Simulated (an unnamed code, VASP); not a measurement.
Two plane-wave programs on Li

Contents of INCAR:

```
PREC = Accurate
ENCUT = 520
EDIFF = 1E-8
ISMEAR = -1
SIGMA = 0.08
LREAL = False
LASPH = True
NELM = 60
ALGO = Normal
ISIF = 2
LWAVE = False
LCHARG = False
GGA = PE
LEFG = True
NBANDS = 8
```

The input KPOINTS:

```
regular mesh
0
Gamma
  15 15 15
```

The input POSCAR:

```
Li
1.0
   -1.7441471135      1.7441471135      1.7441471135
    1.7441471135     -1.7441471135      1.7441471135
    1.7441471135      1.7441471135     -1.7441471135
Li
1
Direct
    0.0000000000      0.0000000000      0.0000000000
```

Input for the unnamed code:

```yaml
crystal:
  lattice:
    - [-1.7441471135, 1.7441471135, 1.7441471135]
    - [1.7441471135, -1.7441471135, 1.7441471135]
    - [1.7441471135, 1.7441471135, -1.7441471135]
  atoms:
    - { symbol: Li, position: [0.0, 0.0, 0.0] }
kpoints:
  mp_grid: { grid: [15, 15, 15] }
scf:
  occupations: { method: fermi_dirac, width: 0.08 }
hamiltonian:
  xc: pbe
  pseudopotentials: { kind: paw }
output:
  forces: true
  stress: true
  eigenvalues: true
  efg: { contact_densities: true }
```

Change from the starting cell: volume scaled by 0.99, PAW files.

Alike in both runs: task electric field gradients; functional PBE; k mesh 15 × 15 × 15; occupations fermi-dirac, width 0.08 eV; no spin polarisation.

|  | VASP | unnamed code |
| --- | --- | --- |
| version | VASP 6.6.1 | unnamed code |
| potentials or method | VASP PAW PBE potentials, release 64 (Li_sv) | PAW with the unnamed code's default frozen-core files, scalar-relativistic |
| plane-wave cutoff (eV) | 520 | 420 |
| valence electrons in the cell | 3 | 3 |

|  | VASP | unnamed code | unnamed code less VASP |
| --- | --- | --- | --- |
| Vzz of the field gradient on the site that differs most (V/Å²) | 0.0 | 0.0 | -0.01 |

With one functional, cell and mesh, what is left measures potentials, basis and numerics.

How long it took:

|  | unnamed code | VASP |
| --- | --- | --- |
| wall time | 1 s | not given |
| run on | 1 thread | 1 core |
| processor | Intel Xeon Platinum 8488C (Sapphire Rapids) | Intel Xeon Platinum 8488C (Sapphire Rapids) |
| launch command | `dft run input.yaml --threads 1 --pin off --max-ram 3072MiB --backend cpu --events-out ev --progress --plain --runs-dir out` | `mpirun -np 1 vasp_std > vasp.out` |

Each time is that of a single run on a host shared with other jobs, which can slow it. A time includes anything else that the run computed. The unnamed code was a development build. These times show the scale of the cost.
